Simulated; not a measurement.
Crystal: ThS.

```
Th S
1.0
     0.00000    2.84100    2.84100
     2.84100    0.00000    2.84100
     2.84100    2.84100    0.00000
Th S
1 1
Cartesian
  0.0000 0.0000 0.0000
  2.8410 2.8410 2.8410
```

Base run:

* Program: an electronic-structure code
* Functional: PBE
* Potentials or basis: built-in PAW
* Cutoff: 420 eV (not typed: the program's choice for these potentials)
* k mesh: 8 × 8 × 8
* Occupations: fermi-dirac, width 0.05 eV
* Spin: no spin polarisation

Its results: band gap on the k mesh none (metal or under the smearing width); pressure 2.4 GPa.

The run is repeated on the same cell with these changes: functional from PBE to LDA. What comes out?

Band gap on the k mesh none (metal or under the smearing width); pressure -3.6 GPa.

LDA binds more tightly than PBE, so the same cell stands under less pressure.

Caveats: spin-orbit coupling is left out, which moves the levels of the heavy elements; the PAW data sets come from PBE, with cores solved anew for the run's functional, which leaves a small shift of forces and pressure (some runs).

Wall-clock times with 2 atoms in the input: PBE band structure, 1.6 s; LDA band structure, 1.7 s. They ran on 2 threads of Arm Neoverse V2. The times give a sense of scale, and aren't a controlled comparison. The hosts were shared, so the times are rough. The program was a development build.
